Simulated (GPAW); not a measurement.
# GaN (P6_3mc) in GPAW: a series of runs

One crystal, GaN, is run at these levels: PBE, PBEsol, PBE+D3(BJ); tasks: single point, electron localisation function, relaxation of cell and atoms.

Program: GPAW 26.7.0. These are calculated values, not measurements. Logs are shortened: lines on timing, memory, paths and dates and some standing lists are left out, and cuts for length are marked. The log counts tension as positive stress, the text compression.

**The experiment to reproduce.**

“Studying electronic properties in GaN without electrical contacts using γ-γ vs e−-γ Perturbed Angular Correlations”, 2019, pmc:6823545 quotes, for a bulk crystal of GaN: band gap 3.503 ± 0.005 eV (direct).

How close the calculation comes is told below.

### 1 Starting point

The structure is hexagonal, space group P6_3mc (No. 186). Conventional cell: a = 3.180 Å, b = 3.180 Å, c = 5.166 Å, α = 90.00°, β = 90.00°, γ = 120.00°. Ga (site symmetry 3m) is surrounded by 4 N at 1.94 to 1.95 Å. N (site symmetry 3m) has 4 Ga at 1.94 to 1.95 Å as nearest neighbours.

### 2 Single point, PBE

File run.py:

```python
from ase.io import read
from gpaw import PW
from gpaw.dft import DFT

atoms = read('POSCAR')

dft = DFT(atoms,
          mode=PW(800),
          xc='PBE',
          kpts={'size': (10, 10, 5), 'gamma': True},
          occupations={'name': 'fermi-dirac', 'width': 0.05},
          nbands=18,
          convergence={'density': 1e-05, 'energy': 1e-05},
          maxiter=150,
          txt='gpaw.txt')
print(f'Energy: {dft.calculate_energy():.6f} eV')
print('Forces (eV/A):')
print(dft.calculate_forces().round(4))
print('Stress (eV/A^3):', dft.calculate_stress().round(6))
dft.write_gpw_file('gs.gpw')
```

File POSCAR:

```
GaN
1.0
    3.1800000000      0.0000000000      0.0000000000
   -1.5900000000      2.7539607840      0.0000000000
    0.0000000000      0.0000000000      5.1660000000
Ga N
2 2
Direct
    0.6666666667      0.3333333333      0.5000000000
    0.3333333333      0.6666666667      0.0000000000
    0.6666666667      0.3333333333      0.8750000000
    0.3333333333      0.6666666667      0.3750000000
```

Potentials or basis: GPAW PAW data sets (gpaw-data 1.2.1), pw.

Started as:

```
> OMP_NUM_THREADS=1 python run.py
```

gpaw.txt:

```text
Diagonalizing LCAO Hamiltonian
Converting LCAO to pw mode

           N

           Ga
        N

        Ga

Atoms  # Å, Bohr magnetons
|   | symbol |         x |        y |        z |    initial magnetic moments |
|---|--------|-----------|----------|----------|-----------------------------|
| 0 |     Ga |  1.590000 | 0.917987 | 2.583000 | ( 0.0000,  0.0000,  0.0000) |
| 1 |     Ga | -0.000000 | 1.835974 | 0.000000 | ( 0.0000,  0.0000,  0.0000) |
| 2 |      N |  1.590000 | 0.917987 | 4.520250 | ( 0.0000,  0.0000,  0.0000) |
| 3 |      N | -0.000000 | 1.835974 | 1.937250 | ( 0.0000,  0.0000,  0.0000) |

Unit cell  # Å
| periodic |         x |        y |        z |  lengths |     angles |
|----------|-----------|----------|----------|----------|------------|
|      yes |  3.180000 | 0.000000 | 0.000000 | 3.180000 |  90.000000 |
|      yes | -1.590000 | 2.753961 | 0.000000 | 3.180000 |  90.000000 |
|      yes |  0.000000 | 0.000000 | 5.166000 | 5.166000 | 120.000000 |

Number of symmetries: 6
Symmetry operations  # r_c * U_cc + t_c -> r_c
|   | kind |            matrix            |
|---|------|------------------------------|
| 0 |  σ   |  1, 1, 0,  0,-1, 0,  0, 0, 1 |
| 1 |  E   |  1, 0, 0,  0, 1, 0,  0, 0, 1 |
| 2 |  C3  |  0, 1, 0, -1,-1, 0,  0, 0, 1 |
| 3 |  σ   |  0,-1, 0, -1, 0, 0,  0, 0, 1 |
| 4 |  σ   | -1, 0, 0,  1, 1, 0,  0, 0, 1 |
| 5 |  C3  | -1,-1, 0,  1, 0, 0,  0, 0, 1 |

BZ-sampling:
  Number of BZ points: 500
  Number of IBZ points: 58

  Monkhorst-Pack size: [10, 10, 5]
  Monkhorst-Pack shift: [0.05, 0.05, 0.0]

K-points  # in reciprocal-cell coordinates
|     |                                coordinates |     weight |
|-----|--------------------------------------------|------------|
|   0 | (  0.00000000,   0.00000000,   0.00000000) | 0.00200000 |
|   1 | (  0.00000000,   0.00000000,   0.20000000) | 0.00400000 |
|   2 | (  0.00000000,   0.00000000,   0.40000000) | 0.00400000 |
|   3 | (  0.10000000,   0.00000000,  -0.40000000) | 0.01200000 |
|   4 | (  0.10000000,   0.00000000,  -0.20000000) | 0.01200000 |
|   5 | (  0.10000000,   0.00000000,   0.00000000) | 0.01200000 |
|   6 | (  0.10000000,   0.00000000,   0.20000000) | 0.01200000 |
|   7 | (  0.10000000,   0.00000000,   0.40000000) | 0.01200000 |
|   8 | (  0.20000000,  -0.10000000,   0.00000000) | 0.01200000 |
|   9 | (  0.20000000,  -0.10000000,   0.20000000) | 0.02400000 |
| ... |                                            |            |
|  57 | (  0.50000000,   0.50000000,   0.40000000) | 0.01200000 |

Plane wave coefficients: 2352
Cutoff: 800.0 eV

Spin-components: 1 (collinear spins)
Bands:           18
Projectors:      20
Spin-degeneracy: 2
Datatype:        complex128

Density:
  Valence electrons: 16.0
  Components: 1
  Grid points: [21 21 35]
  Charge: 0.0  # |e|

Potential:
  Grid points: [21 21 35]

species:
  Ga:
    name:    Gallium
    Z:       31.0
    valence: 3
    core:    28
    charge:  0.0  # [|e|]
    compensation charges:
      type: gauss
      rc: 0.37  # [Å]
      lmax: 2
    cutoffs:
      filter: 2.06  # [Å]
      core: 4.17  # [Å]
    projectors
    | kind |    occ | energy [eV] | rcut [Å] |
    |------|--------|-------------|----------|
    |   4s |  2.000 |      -8.945 |    1.164 |
    |   4p |  1.000 |      -2.580 |    1.164 |
    |    s |        |      18.266 |    1.164 |
    |    p |        |      24.631 |    1.164 |
    |    d |        |       0.000 |    1.164 |

    Using partial waves for Ga as LCAO basis

  N:
    name:    Nitrogen
    Z:       7.0
    valence: 5
    core:    2
    charge:  0.0  # [|e|]
    compensation charges:
      type: gauss
      rc: 0.18  # [Å]
      lmax: 2
    cutoffs:
      filter: 1.11  # [Å]
      core: 0.96  # [Å]
    projectors
    | kind |    occ | energy [eV] | rcut [Å] |
    |------|--------|-------------|----------|
    |   2s |  2.000 |     -18.583 |    0.603 |
    |   2p |  3.000 |      -7.089 |    0.529 |
    |    s |        |       8.629 |    0.603 |
    |    p |        |      20.123 |    0.529 |
    |    d |        |       0.000 |    0.577 |

    Using partial waves for N as LCAO basis

Reference energy: -108732.786066  # eV

eigensolver:
  PPCG
  Converge bands: occupied
  niter=2

density mixing:
  MSR1-Mixer
  Pratt-step length: 0.05
  Maximum mixing coefficient: 0.75
  Old densities: 10
  SVD Regularization: 0.005
  Good broyden scale: 1.0
  Trust region scale: 1.0
  Backstep threshold: 4.0
  History deletion threshold: 6.0
  Fourier metric: weight=20.0, sigma=0.015

occupation numbers:
  Fermi-Dirac:
    width: 0.0500  # eV

poisson solver:
  ecut: 6400.0  # eV

xc functional:
[... 9 lines left out ...]
|iter     | |      energy | eigst |  dens |
|---------|-|-------------|-------|-------|
|iter:   1| |  -27.818423 | -0.16 |       |
|iter:   2| |  -26.828824 | -1.84 | -0.56 |
|iter:   3| |  -24.143345 | -0.52 | -0.62 |
|iter:   4| |  -24.142456 | -2.89 | -1.29 |
|iter:   5| |  -24.144211 | -3.46 | -1.56 |
|iter:   6| |  -24.144232 | -5.45 | -2.88 |
|iter:   7| |  -24.144251c| -6.17 | -3.20 |
|iter:   8| |  -24.144251c| -7.33 | -4.12 |
|iter:   9| |  -24.144251c| -7.59c| -4.45 |
|iter:  10| |  -24.144251c| -8.09c| -4.96 |
|iter:  11| |  -24.144251c| -9.28c| -5.82c|
SCF steps: 11
Energy contributions relative to reference atoms: (reference = -108732.786066)

Energy contributions:
  Kinetic:          71.709286
  Coulomb:         -62.867383
  Zero:              0.306042
  External:          0.000000
  Xc:              -33.292195
  Entropy:          -0.000000
  Spinorbit:         0.000000
  ----------------------------
  Free energy:     -24.144251
  Extrapolated:    -24.144251

Forces  # eV/Ang
|       x |       y |        z |
|---------|---------|----------|
| 0.00000 | 0.00000 | -0.18140 |  # Ga   0
| 0.00000 | 0.00000 | -0.18137 |  # Ga   1
| 0.00000 | 0.00000 |  0.18133 |  # N    2
| 0.00000 | 0.00000 |  0.18043 |  # N    3

Stress tensor  # eV/Ang^3
|         x |         y |         z |
|-----------|-----------|-----------|
| -0.090705 |  0.000000 |  0.000000 |
| -0.000000 | -0.090705 |  0.000000 |
|  0.000000 |  0.000000 | -0.104699 |

Writing to gs.gpw (mode='')

  __  _  _
 | _ |_)|_||  |
 |__||  | ||/\| - 26.7.0

Input parameters:
  mode=PW(ecut=800.0),
  convergence={'density': 1e-05, 'energy': 1e-05},
  kpts=MonkhorstPack(size=(10, 10, 5), gamma=True),
  maxiter=150,
  nbands=18,
  occupations=Occupations(name='fermi-dirac', width=0.05),
  xc=XC(name='PBE')
# Writing to gs.gpw (mode='')
```

Wall time 48 s (1 thread of AMD EPYC 7R13 (Zen 3), shared host); peak memory 0.21 GiB.

What came out:

| Property | Result |
| --- | --- |
| Free energy | -24.1443 eV |
| Pressure | 15.3 GPa |
| Largest force | 0.181 eV/Å |
| Band gap on the k mesh | 2.09 eV, direct |

Forces on the atoms (eV/Å):
```
Ga   0.000  0.000 -0.181
Ga   0.000  0.000 -0.181
N    0.000  0.000  0.181
N    0.000  0.000  0.180
```

Stress tensor (GPa, compression positive):
```
14.53  0.00  0.00
 0.00 14.53  0.00
 0.00  0.00 16.77
```

Caveat: the data sets keep Ga 3d, Li 1s and Be 1s frozen, and some such compounds lay over 1.5 % in volume off other programs; so large a pressure means that the cell lies far from this level's equilibrium, or that cutoff or potentials fall short.

### 3 Electron localisation function, PBEsol

File run.py:

```python
from ase.dft.bandgap import bandgap
from ase.io import read, write
from ase.units import Bohr, GPa
from gpaw import GPAW, PW, setup_paths
from gpaw.elf import elf_from_dft_calculation

setup_paths.insert(0, '.')

atoms = read('GaN.xyz')

calc = GPAW(mode=PW(680),
            xc='PBEsol',
            kpts={'size': (6, 6, 3), 'gamma': True},
            occupations={'name': 'fermi-dirac', 'width': 0.01},
            nbands=18,
            convergence={'density': 1e-05, 'energy': 1e-05},
            maxiter=150,
            txt='gpaw.txt')
atoms.calc = calc
energy = atoms.get_potential_energy()
forces = atoms.get_forces()
stress = atoms.get_stress()
calc.write('gs.gpw')
write('result.traj', atoms)
print(f'Energy: {energy:.6f} eV')
print('Forces (eV/A):')
print(forces.round(4))
print('Stress (GPa):', (stress / GPa).round(3))
print('Fermi level:', round(calc.get_fermi_level(), 4), 'eV')
print(f'Gap: {bandgap(calc)[0]:.4f} eV, direct: {bandgap(calc, direct=True)[0]:.4f} eV')

# fields on the real-space grid
write('density.cube', atoms, data=calc.get_pseudo_density() * Bohr**3)
write('potential.cube', atoms, data=calc.get_electrostatic_potential())
write('elf.cube', atoms, data=elf_from_dft_calculation(calc).data)
```

File GaN.xyz:

```xyz
4
Lattice="3.1800000000 0.0000000000 0.0000000000 -1.5900000000 2.7539607840 0.0000000000 0.0000000000 0.0000000000 5.1660000000" Properties=species:S:1:pos:R:3 pbc="T T T"
Ga     1.5900000002      0.9179869279      2.5830000000
Ga    -0.0000000002      1.8359738561      0.0000000000
N      1.5900000002      0.9179869279      4.5202500000
N     -0.0000000002      1.8359738561      1.9372500000
```

Potentials or basis: PAW data sets generated in the run's folder for this functional, pw.

Started as:

```
> gpaw-setup -f PBEsol Ga N
> OMP_NUM_THREADS=1 python run.py
```

gpaw.txt:

```text
__  _  _
 | _ |_)|_||  |
 |__||  | ||/\| - 26.7.0

Input parameters:
  mode=PW(ecut=680.0),
  convergence={'density': 1e-05, 'energy': 1e-05},
  kpts=MonkhorstPack(size=(6, 6, 3), gamma=True),
  maxiter=150,
  nbands=18,
  occupations=Occupations(name='fermi-dirac', width=0.01),
  xc=XC(name='PBEsol')

Diagonalizing LCAO Hamiltonian
Converting LCAO to pw mode

           N

           Ga
        N

        Ga

Atoms  # Å, Bohr magnetons
|   | symbol |         x |        y |        z |    initial magnetic moments |
|---|--------|-----------|----------|----------|-----------------------------|
| 0 |     Ga |  1.590000 | 0.917987 | 2.583000 | ( 0.0000,  0.0000,  0.0000) |
| 1 |     Ga | -0.000000 | 1.835974 | 0.000000 | ( 0.0000,  0.0000,  0.0000) |
| 2 |      N |  1.590000 | 0.917987 | 4.520250 | ( 0.0000,  0.0000,  0.0000) |
| 3 |      N | -0.000000 | 1.835974 | 1.937250 | ( 0.0000,  0.0000,  0.0000) |

Unit cell  # Å
| periodic |         x |        y |        z |  lengths |     angles |
|----------|-----------|----------|----------|----------|------------|
|      yes |  3.180000 | 0.000000 | 0.000000 | 3.180000 |  90.000000 |
|      yes | -1.590000 | 2.753961 | 0.000000 | 3.180000 |  90.000000 |
|      yes |  0.000000 | 0.000000 | 5.166000 | 5.166000 | 120.000000 |

Number of symmetries: 6
Symmetry operations  # r_c * U_cc + t_c -> r_c
|   | kind |            matrix            |
|---|------|------------------------------|
| 0 |  σ   |  1, 1, 0,  0,-1, 0,  0, 0, 1 |
| 1 |  E   |  1, 0, 0,  0, 1, 0,  0, 0, 1 |
| 2 |  C3  |  0, 1, 0, -1,-1, 0,  0, 0, 1 |
| 3 |  σ   |  0,-1, 0, -1, 0, 0,  0, 0, 1 |
[... 135 lines left out ...]
|---------|-|-------------|-------|-------|
|iter:   1| |  -29.339959 | -0.26 |       |
|iter:   2| |  -28.431333 | -1.88 | -0.58 |
|iter:   3| |  -25.939555 | -0.56 | -0.64 |
|iter:   4| |  -25.930108 | -2.92 | -1.31 |
|iter:   5| |  -25.927979 | -3.49 | -1.59 |
|iter:   6| |  -25.927989 | -5.50 | -2.91 |
|iter:   7| |  -25.928004c| -6.16 | -3.24 |
|iter:   8| |  -25.928002c| -6.93 | -3.89 |
|iter:   9| |  -25.928002c| -7.51c| -4.39 |
|iter:  10| |  -25.928002c| -8.18c| -4.92 |
|iter:  11| |  -25.928002c| -9.27c| -5.78c|

Converged in 11 steps
Energy contributions relative to reference atoms: (reference = -108640.810967)

Energy contributions:
  Kinetic:          69.816221
  Coulomb:         -61.287230
  Zero:              0.191245
  External:          0.000000
  Xc:              -34.648239
  Entropy:          -0.000000
  Spinorbit:         0.000000
  ----------------------------
  Free energy:     -25.928002
  Extrapolated:    -25.928002

dipole moment: (-0.000023, -0.000040, -11.576375)  # |e|*Ang

Fermi level: 6.773
Eigenvalues  # (at kpt = [0.000, 0.000, 0.000])
| band index |      eig [eV] | occ [0-2] |
|------------|---------------|-----------|
|          0 |        -9.572 |     2.000 |
|          1 |        -7.145 |     2.000 |
|          2 |        -0.746 |     2.000 |
|          3 |         5.358 |     2.000 |
|          4 |         5.358 |     2.000 |
|          5 |         6.365 |     2.000 |
[... 8 lines left out ...]
|         14 |        18.185 |     0.000 |
|         15 |        18.185 |     0.000 |
|        ... |               |           |
|         17 |        21.594 |     0.000 |

Gap: 2.025 eV
Transition (v -> c):
  (s=0, k=0, n=7, [0.00, 0.00, 0.00]) -> (s=0, k=0, n=8, [0.00, 0.00, 0.00])
No difference between direct/indirect transitions

Forces  # eV/Ang
|        x |        y |        z |
|----------|----------|----------|
| -0.00000 |  0.00000 | -0.17655 |  # Ga   0
| -0.00000 |  0.00000 | -0.17654 |  # Ga   1
| -0.00000 | -0.00000 |  0.17598 |  # N    2
|  0.00000 |  0.00000 |  0.17598 |  # N    3

Stress tensor  # eV/Ang^3
|         x |         y |         z |
|-----------|-----------|-----------|
| -0.040741 | -0.000000 |  0.000000 |
| -0.000000 | -0.040741 |  0.000000 |
|  0.000000 |  0.000000 | -0.054259 |

# Writing to gs.gpw (mode='')
```

Run time: 9.9 s. Hardware: 1 thread of Intel Xeon 6975P-C (Granite Rapids), shared host; peak memory 0.15 GiB.

What came out:

* Free energy: -25.9280 eV
* Pressure: 7.2 GPa
* Largest force: 0.177 eV/Å
* Band gap on the k mesh: 2.03 eV, direct

Forces in eV/Å, atoms in the order of the input:
```
Ga   0.000  0.000 -0.177
Ga   0.000  0.000 -0.177
N    0.000  0.000  0.176
N    0.000  0.000  0.176
```

Caveat: the k mesh is coarse; the cutoff is short for stress and forces, so pressures can be off by a GPa or more; the data sets keep Ga 3d, Li 1s and Be 1s frozen, and some such compounds lay over 1.5 % in volume off other programs.

### 4 Relaxation of cell and atoms, PBE+D3(BJ)

File run.py:

```python
from ase.calculators.mixing import SumCalculator
from ase.filters import FrechetCellFilter
from ase.io import read, write
from ase.optimize import BFGS
from dftd3.ase import DFTD3
from gpaw import GPAW, PW

atoms = read('GaN.xyz')

calc = GPAW(mode=PW(800),
            xc='PBE',
            kpts={'size': (7, 7, 4), 'gamma': True},
            occupations={'name': 'fermi-dirac', 'width': 0.05},
            nbands=18,
            convergence={'density': 1e-05, 'energy': 1e-05},
            maxiter=150,
            txt='gpaw.txt')
atoms.calc = SumCalculator([calc, DFTD3(method='pbe', damping='d3bj')])
opt = BFGS(FrechetCellFilter(atoms), trajectory='relax.traj', logfile='-')
done = opt.run(fmax=0.02, steps=40)
calc.write('gs.gpw')
write('result.traj', atoms)
print('Converged:', done)
print('Cell:', atoms.cell.cellpar().round(4))
print('Volume:', round(atoms.get_volume(), 4))
print(atoms.get_scaled_positions().round(5))
```

GaN.xyz is that of step 3.

Potentials or basis: GPAW PAW data sets (gpaw-data 1.2.1), pw.

Started as:

```
> OMP_NUM_THREADS=1 python run.py
```

It took 2 min on 1 thread of Arm Neoverse V1, shared host; peak memory 0.28 GiB.

The run converged. Its results:

* Free energy: -25.2635 eV
* Relaxed volume: 11.92 Å³/atom
* Relaxed cell: a = 3.235 Å, b = 3.235 Å, c = 5.262 Å, α = 90.00°, β = 90.00°, γ = 120.00°
* Space group after relaxing (to 0.05 Å): P6_3mc (No. 186)
* Energy gained by relaxing: 23.6 meV/atom
* Ionic steps: 6
* Pressure after relaxing: -0.1 GPa
* Largest force after relaxing: 0.004 eV/Å
* Band gap on the k mesh: 1.73 eV, direct
* Dispersion energy per atom: -0.243 eV

Forces on the atoms (eV/Å):
```
Ga   0.000  0.000  0.003
Ga   0.000  0.000  0.003
N    0.000  0.000 -0.004
N    0.000  0.000 -0.004
```

Step by step:
| step | energy change (eV) | largest force (eV/Å) | pressure (GPa) | volume (Å³) |
| --- | --- | --- | --- | --- |
| 1 | 0.0000 | 0.1806 | 11.49 | 45.24 |
| 2 | -0.0290 | 0.0836 | 9.39 | 45.64 |
| 3 | -0.0910 | 0.1196 | 1.25 | 47.38 |
| 4 | -0.0935 | 0.0839 | 0.27 | 47.61 |
| 5 | -0.0944 | 0.0290 | -0.10 | 47.70 |
| 6 | -0.0945 | 0.0038 | -0.06 | 47.69 |

Final structure:
```cif
data_structure
_symmetry_space_group_name_H-M 'P 1'
_symmetry_Int_Tables_number 1
_cell_length_a 3.2351
_cell_length_b 3.2351
_cell_length_c 5.2616
_cell_angle_alpha 90.000
_cell_angle_beta 90.000
_cell_angle_gamma 120.000
_cell_volume 47.69
loop_
_atom_site_label
_atom_site_type_symbol
_atom_site_fract_x
_atom_site_fract_y
_atom_site_fract_z
_atom_site_occupancy
Ga1 Ga 0.66667 0.33333 0.49899 1
Ga2 Ga 0.33333 0.66667 0.99899 1
N1 N 0.66667 0.33333 0.87601 1
N2 N 0.33333 0.66667 0.37600 1
```

Levels at points of the mesh, in eV from the valence-band top:
| k point | band 5 | band 6 | band 7 | band 8 | band 9 | band 10 | band 11 | band 12 |
| --- | --- | --- | --- | --- | --- | --- | --- | --- |
| (0.00, 0.00, 0.00) | -0.98 | -0.02 | 0.00 | 0.00 | 1.73 | 4.05 | 9.05 | 9.71 |
| (0.00, 0.00, 0.50) | -0.50 | -0.50 | -0.50 | -0.50 | 4.07 | 4.07 | 8.34 | 8.34 |

Caveat: the data sets keep Ga 3d, Li 1s and Be 1s frozen, and some such compounds lay over 1.5 % in volume off other programs; the real-space grid changes only in steps as the cell moves. Zero-point motion and thermal expansion aren't in these numbers.

### 5 The runs side by side

| task | level | potentials or basis | cell | k mesh | cutoff (eV) | smearing | optimizer | fmax | max steps | gap on the mesh (eV) | pressure (GPa) | largest force (eV/Å) |
| --- | --- | --- | --- | --- | --- | --- | --- | --- | --- | --- | --- | --- |
| single point | PBE | GPAW PAW data sets (gpaw-data 1.2.1), pw | as given | 10 × 10 × 5 | 800 | fermi-dirac 0.05 eV | - | - | - | 2.09 | 15.3 | 0.18 |
| electron localisation function | PBEsol | PAW data sets generated in the run's folder for this functional, pw | as given | 6 × 6 × 3 | 680 | fermi-dirac 0.01 eV | - | - | - | 2.03 | 7.2 | 0.18 |
| relaxation of cell and atoms | PBE+D3(BJ) | GPAW PAW data sets (gpaw-data 1.2.1), pw | relaxed | 7 × 7 × 4 | 800 | fermi-dirac 0.05 eV | BFGS | 0.02 eV/Å | 40 | 1.73 | -0.1 | - |

Alike in all rows: no spin polarisation.

Caveats: the data sets keep Ga 3d, Li 1s and Be 1s frozen, and some such compounds lay over 1.5 % in volume off other programs; so large a pressure means that the cell lies far from this level's equilibrium, or that cutoff or potentials fall short (some runs); the cutoff is short for stress and forces, so pressures can be off by a GPa or more (some runs); the real-space grid changes only in steps as the cell moves (some runs).

Absolute energies hang on the potentials; compare differences alone.

### 6 How close it comes

Step 2. Against the measured gap of GaN, 3.503 eV (direct; quoted in “Studying electronic properties in GaN without electrical contacts using γ-γ vs e−-γ Perturbed Angular Correlations”, 2019, pmc:6823545), the calculated 2.09 eV is off by -1.42 eV. Spin-orbit coupling on Ga is left out. The value is that of PBE, without temperature or zero-point motion. Semilocal functionals fall short of measured gaps as a rule.

Step 3. Against the measured gap of GaN, 3.503 eV (direct; quoted in “Studying electronic properties in GaN without electrical contacts using γ-γ vs e−-γ Perturbed Angular Correlations”, 2019, pmc:6823545), the calculated 2.03 eV is off by -1.48 eV. Spin-orbit coupling on Ga is left out. The value is that of PBEsol, without temperature or zero-point motion. Semilocal functionals fall short of measured gaps as a rule.
